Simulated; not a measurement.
## Tl6SCl4 — ³⁷Cl nuclear quadrupole resonance

Cell: a computed structure from the Materials Project (it need not be an observed phase), taken as it stands.

```cif
data_Tl6SCl4
_symmetry_space_group_name_H-M 'P4/mnc'
_symmetry_Int_Tables_number 128
_cell_length_a 8.5128
_cell_length_b 8.5128
_cell_length_c 9.2712
_cell_angle_alpha 90.000
_cell_angle_beta 90.000
_cell_angle_gamma 90.000
loop_
_atom_site_label
_atom_site_type_symbol
_atom_site_symmetry_multiplicity
_atom_site_Wyckoff_symbol
_atom_site_fract_x
_atom_site_fract_y
_atom_site_fract_z
Tl1 Tl 8 h 0.6758 0.8889 0.5000
Tl9 Tl 4 e 0.0000 0.0000 0.8057
S S 2 b 0.0000 0.0000 0.5000
Cl Cl 8 g 0.1722 0.3278 0.7500
```

One atom of each set is listed.

Computed with an electronic-structure code: DFT, PBE, plane waves and PAW, scalar-relativistic, 420 eV cutoff, Γ-centred 4×4×3 k-points, Fermi–Dirac smearing 0.02 eV.

³⁷Cl: I = 3/2, Q = -63.93 mb (year-2017 value). Static lattice, zero field.

Question: Predict the zero-field ³⁷Cl lines of each site.

Answer: For I = 3/2 there is one line, ν = (|C_Q|/2)(1 + η²/3)^½.

| site | atoms | V_zz (10²¹ V/m²) | C_Q (MHz) | η | line frequencies (MHz) |
| --- | --- | --- | --- | --- | --- |
| Cl | 8 | 1.11 | -1.72 | 0.80 | 0.946 |

Question: And for 35Cl (I = 3/2, Q = -81.12 mb) on Cl?

Answer: C_Q scales with Q to -2.18 MHz, with lines at 1.20 MHz.

Without spin–orbit coupling the gradients at and beside Tl can be off by some per cent, at some sites by more.

Timing: a run of the calculation behind this (22 atoms in its input) needed 77 s (wall time) on one thread of Arm Neoverse V2. The command was `dft run input.yaml --threads 1 --pin off --max-ram 2560MiB --backend cpu --events-out ev --progress --plain --runs-dir out`. The host was shared with other jobs. The program was a development build.
